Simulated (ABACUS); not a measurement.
SnP:

```
Sn P
1.0
     0.00000    2.77934    2.77934
     2.77934    0.00000    2.77934
     2.77934    2.77934    0.00000
Sn P
1 1
Cartesian
  2.7793 2.7793 2.7793
  0.0000 0.0000 0.0000
```

The cell comes from a database or a generator and needn't be the stable form of this composition.

- Program: ABACUS 3.10.1
- Task: single point
- Functional: PBE
- Potentials or basis: PseudoDojo NC SR 0.4.1 PBE standard
- Cutoff: 993 eV
- Density cutoff: 3973 eV
- Basis: plane waves
- k mesh: 8 × 8 × 8
- Occupations: fermi-dirac, width 0.05 eV
- Spin: no spin polarisation

On this cell: pressure 1.5 GPa; largest force zero by symmetry; band gap on the k mesh none (metal or under the smearing width).

The same run follows on a disturbed copy (atoms moved at random, drawn with an rms of 0.05 Å):

```xyz
2
Lattice="0.0000 2.7793 2.7793 2.7793 0.0000 2.7793 2.7793 2.7793 0.0000" Properties=species:S:1:pos:R:3 pbc="T T T"
Sn    2.7586    2.7684    2.7722
P     0.0728   -0.0239    0.0159
```

Problem. What changes?

Solution. The energy (extrapolated to zero smearing) moves by +3.9 meV/atom; pressure 1.8 GPa; largest force 0.168 eV/Å; band gap on the k mesh none (metal or under the smearing width).

Forces on the atoms (eV/Å):
```
Sn   0.163 -0.020  0.035
P   -0.163  0.020 -0.035
```

Stress tensor (GPa, compression positive):
```
 2.54 -0.03  0.05
-0.03  1.40 -0.01
 0.05 -0.01  1.45
```

Timing: of two timed runs behind this (PBE single point; inputs of 2 atoms), the shorter took 11 s of wall time and the longer 87 s, on 4 MPI ranks of Intel Xeon Platinum 8259CL (Skylake/Cascade Lake). Launch command: `OMP_NUM_THREADS=1 mpirun -np 4 abacus > log`. The hosts were shared with other jobs, which can slow a run.
